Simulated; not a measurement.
The system is NiBi.

```
Bi Ni
1.0
     4.11794    0.00000    0.00000
    -2.05897    3.56624    0.00000
     0.00000    0.00000    5.24381
Bi Ni
2 2
Cartesian
  2.0590 1.1887 3.9329
  0.0000 2.3775 1.3110
  0.0000 0.0000 0.0000
  0.0000 0.0000 2.6219
```

The cell comes from a database or a generator and needn't be the stable form of this composition.

| Quantity | Value |
| --- | --- |
| Program | unnamed code |
| Task | relaxation of cell and atoms |
| Functional | revPBE |
| Potentials or basis | built-in PAW |
| Cutoff | 420 eV (not typed: the program's choice for these potentials) |
| k mesh | 8 × 8 × 5 |
| Occupations | fermi-dirac, width 0.05 eV |
| Spin | collinear spin, ferromagnetic start |
| Starting moments | [0.0, 0.0, 1.0, 1.0] μB |

At the start: volume 19.25 Å³/atom.

Problem. How do energy, volume and symmetry change on relaxing?

Solution. It ends after 5 steps and the volume is 20.32 Å³/atom (+5.6 %); space group P6_3/mmc (No. 194, to 0.05 Å); moment 0.00 μB per cell.

Step by step:
| step | energy change (eV) | largest force (eV/Å) | volume (Å³) |
| --- | --- | --- | --- |
| 1 | 0.0000 | 0.0000 | 77.01 |
| 2 | -0.0503 | 0.0000 | 83.42 |
| 3 | -0.0646 | 0.0000 | 81.51 |
| 4 | -0.0649 | 0.0000 | 81.30 |
| 5 | -0.0662 | 0.0000 | 81.30 |

Final structure:
```
Bi Ni
1.0
     4.21348    0.00000    0.00000
    -2.10674    3.64898    0.00000
     0.00000    0.00000    5.28783
Bi Ni
2 2
Cartesian
  2.1067 1.2163 3.9659
  0.0000 2.4327 1.3220
  0.0000 0.0000 0.0000
  0.0000 0.0000 2.6439
```

Caveat: the plane-wave basis is chosen anew once the cell has moved, so the energies of steps on either side of that aren't comparable; the PAW data sets come from PBE, with cores solved anew for the run's functional, which leaves a small shift of forces and pressure; the starting moments weren't kept.

Timing: the revPBE cell relaxation behind this (4 atoms in its input) took 46 s of wall time on 2 threads of Arm Neoverse V1, with a peak memory of 0.48 GiB. Launch command: `dft run input.yaml --threads 2 --pin off --max-ram 5632MiB --backend cpu --events-out ev --progress --plain --runs-dir out`. The host was shared, so the time is rough. The program was a development build.
